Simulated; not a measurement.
Point defect: Co on a B site in BP

Level of theory: DFT PBE, scalar-relativistic, plane waves, PAW. Run with 420 eV cutoff, 2×2×2 k-mesh, shifted by half a step, Gaussian smearing of 0.01 eV, collinear spin.

Host crystal, relaxed:

```
B P
1.0
     3.19974    0.00000    0.00000
    -1.59987    2.77106    0.00000
     0.00000    0.00000    5.30562
B P
2 2
Direct
  0.66667 0.33333 0.50038
  0.33333 0.66667 0.00038
  0.66667 0.33333 0.87462
  0.33333 0.66667 0.37462
```

Supercell of 48 atoms, rows in host cell vectors: 0 2 -1; 2 0 -1; -2 -2 -1. Atoms relax at the host's cell, keeping the symmetry that the supercell leaves at the site. The cell is small, so energies carry finite-size errors of tenths of an eV. The host's Kohn–Sham gap is 1.08 eV. Atoms are taken from and returned to the elements' standard states. Charged cells are corrected for image charges with the computed static dielectric tensor (mean 9.2) and aligned with the host's potential at far atoms (alignment terms reach 0.29 eV). No band-filling term is added, and the Fermi level counts from the host's valence band top.

Defect: Co on a B site at (0.667, 0.333, 0.500) of the host cell.

Problem. What is the formation energy of the neutral defect?

Solution. 2.61 eV.

Problem. Does the neutral defect carry a moment, and how do its surroundings relax?

Solution. It changes the cell's moment by 2.00 μB. The nearest neighbours before are 3 P at 1.96 Å, 1 P at 1.99 Å; after relaxation the atoms near the site are 3 P at 2.10 Å, 1 P at 2.12 Å; the largest move is 0.14 Å.

Problem. Charges +1, 0, -1 were computed. Which is stable where in the gap?

Solution. Among the charges computed the stable one is 0 at the valence band top, changing to -1 at 0.47 eV. In charge 0 the cell has partly filled bands: a level of the defect may be part filled, the carrier may sit in the host's bands, or levels may cross between the k points, so transitions that involve it are doubtful. Levels between neighbouring charges: (+1/0) -0.04 eV, (0/-1) 0.47 eV.

Run times: 7 of the runs behind this (inputs of 2 to 48 atoms) needed 0.82 to 45 s of wall time each (median 34 s), on 1 to 8 threads of Arm Neoverse V1 (where recorded). For example: PBE single point, 6.1 s on 4 threads; PBE relaxation (3 runs), 34 to 42 s each on 4 threads. The times give a sense of scale, and aren't a controlled comparison. Some machines were shared with other jobs. The program was a development build.
